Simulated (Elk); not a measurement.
## One input, then a changed one: BaSi$_{2}$

First run: DFT, PBE, all-electron APW+lo, core hole, Dirac cores, scalar-relativistic bands (Elk 11.2.3 with local patches).

Command: `OMP_NUM_THREADS=1 elk` It took 52 s on 1 thread of Intel(R) Xeon(R) Platinum 8488C (Sapphire Rapids), with other jobs on the host, peak memory 0.08 GiB.

```
tasks
  0
  10

xctype
  20

rgkmax
  7.0

gmaxvr
  12.0

lmaxapw
  8

lmaxo
  6

lmaxi
  3

nrmtscf
  1.5

nempty
  10

epspot
  1e-06

epsengy
  1e-05

maxscl
  120

lradstp
  4

swidth
  0.003

sppath
  './'

avec
  7.64772162636 0.00000000000 0.00000000000
  -3.82386081318 6.62312120947 0.00000000000
  0.00000000000 0.00000000000 10.07224024426

atoms
  3
  'Ba.in'
  1
  0.000000000000 0.000000000000 0.000000000000   0.000 0.000 0.000
  'Si_h1.in'
  1
  0.333333333000 0.666666667000 0.432000000000   0.000 0.000 0.000
  'Si.in'
  1
  0.666666667000 0.333333333000 0.568000000000   0.000 0.000 0.000

ngridk
  7 7 5

wplot
  150 100 1
  -0.45 0.75
```

Si_h1.in (head):

```
 'Si_h1'    : spsymb
  -14.0000    : spzn
  0.534522E-06    2.1900    46.0261    400    : rminsp, rmt, rmaxsp, nrmt
   7                                        : nstsp
   1   0   1   1.00000  T    : nsp, lsp, ksp, occsp, spcore
   2   0   1   2.00000  T
   2   1   1   2.00000  T
   2   1   2   4.00000  T
   3   0   1   2.00000  F
   3   1   1   1.00000  F
   3   1   2   2.00000  F
```

The cell is entry 1527353 of the Crystallography Open Database, unrelaxed.

This run: hole of 1 electron in 1s of atom 2 (Si).

It converges in 17 loops, with a charge error of 0.0020 e.

The input is then changed:

```diff
# blocks are written on one line here
-tasks: 0 | 10
-xctype: 20
+tasks: 0
+xctype: 22
-gmaxvr: 12.0
+gmaxvr: 12
-swidth: 0.003
+swidth: 0.0005
-wplot: 150 100 1 | -0.45 0.75
```

Question: Predict the outcome of the changed run.

Answer: It converges in 17 loops, with a charge error of 0.0021 e. More than one line changes, and not each need have an effect.
